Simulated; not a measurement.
# Varying the input for CaHg

The reference input for the program (plane-wave DFT with PAW):

```yaml
crystal:
  lattice:
    - [3.75465468, 0.0, 0.0]
    - [0.0, 3.75465468, 0.0]
    - [0.0, 0.0, 3.75465468]
  atoms:
    - { symbol: Ca, position: [0.0, 0.0, 0.0] }
    - { symbol: Hg, position: [0.5, 0.5, 0.5] }
basis:
  ecutwfc: 420
kpoints:
  mp_grid: { grid: [6, 6, 6] }
hamiltonian:
  xc: pbe
scf:
  occupations: { method: gaussian, width: 0.1 }
output:
  forces: true
  stress: true
  eigenvalues: true
```

Command:

```bash
dft run input.yaml --threads 1 --pin off --max-ram 1331MiB --backend cpu --events-out ev --progress --plain --runs-dir out
```

The run converges in 6 SCF iterations on 20 irreducible k-points: pressure 1.80 GPa, no gap.

These settings were drawn at random to show what each does; none of the numbers is a converged property of the crystal. Each trial's input is given as a difference from the reference's; energies are extrapolated to zero smearing where there is one, and pressure is positive in compression.

Trial 1:

```diff
 basis:
-  ecutwfc: 420
+  ecutwfc: 290
 kpoints:
-  mp_grid: { grid: [6, 6, 6] }
+  mp_grid: { kspacing: 0.64 }
 hamiltonian:
-  xc: pbe
+  xc: revpbe
 scf:
-  occupations: { method: gaussian, width: 0.1 }
+  occupations: { method: tetrahedron_uncorrected }
+  max_iter: 100
+magnetization:
+  noncollinear: true
+  spin_orbit: true
```

The run converges in 9 SCF iterations on 4 irreducible k-points: pressure 3.63 GPa, no gap. It warns that the printed bands weren't solved further after the SCF; that the cutoff lies under the recommended one, 420 eV for these potentials.

Wall-clock times with 2 atoms in the input: PBE single point, 2.7 s; revPBE single point with spin-orbit coupling, 3.9 s. They ran on one thread (processor not recorded). The times give a sense of scale, and aren't a controlled comparison. The program was a development build.
